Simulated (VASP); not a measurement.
Crystal: Sr3SnO.

```
Sn Sr O
1.0
     5.12000    0.00000    0.00000
     0.00000    5.12000    0.00000
     0.00000    0.00000    5.12000
Sn Sr O
1 3 1
Direct
  0.00000 0.00000 0.00000
  0.50000 0.50000 0.00000
  0.50000 0.00000 0.50000
  0.00000 0.50000 0.50000
  0.50000 0.50000 0.50000
```

| Item | Value |
| --- | --- |
| Program | VASP 6.6.1 |
| Task | relaxation of cell and atoms |
| Functional | RPBE |
| Dispersion | D4 |
| Potentials or basis | VASP PAW PBE potentials, release 64 (Sn_d, Sr_sv, O) |
| Cutoff | 600 eV |
| k mesh | 5 × 5 × 5 |
| Occupations | fermi-dirac, width 0.05 eV |
| Spin | no spin polarisation |

At the start: pressure 1.6 GPa; volume 26.84 Å³/atom.

Problem. How do energy, volume and symmetry change on relaxing?

Solution. Over 3 steps the energy falls by 4.4 meV/atom and the volume is 27.78 Å³/atom (+3.5 %); space group Pm-3m (No. 221, to 0.05 Å).

Step by step:
```
step  energy change (eV)  largest force (eV/Å)  pressure (GPa)  volume (Å³)
   1              0.0000                0.0000            1.57       134.22
   2             -0.0219                0.0000           -0.15       139.40
   3             -0.0222                0.0000            0.00       138.88
```

Final structure:
```cif
data_structure
_symmetry_space_group_name_H-M 'P 1'
_symmetry_Int_Tables_number 1
_cell_length_a 5.1786
_cell_length_b 5.1786
_cell_length_c 5.1786
_cell_angle_alpha 90.000
_cell_angle_beta 90.000
_cell_angle_gamma 90.000
_cell_volume 138.88
loop_
_atom_site_label
_atom_site_type_symbol
_atom_site_fract_x
_atom_site_fract_y
_atom_site_fract_z
_atom_site_occupancy
Sn1 Sn 0.00000 0.00000 0.00000 1
Sr1 Sr 0.50000 0.50000 0.00000 1
Sr2 Sr 0.50000 0.00000 0.50000 1
Sr3 Sr 0.00000 0.50000 0.50000 1
O1 O 0.50000 0.50000 0.50000 1
```

Caveat: the PAW data sets were made with another functional, which shifts forces and pressure a little; pairwise dispersion overbinds metals, which lowers pressure and volume.

Run time: the RPBE+D4 cell relaxation behind this (5 atoms in its input) took 97 s of wall time on one MPI rank of Intel Xeon Platinum 8488C (Sapphire Rapids). The command was `mpirun -np 1 vasp_std > vasp.out`. The host was shared, so the time is rough.
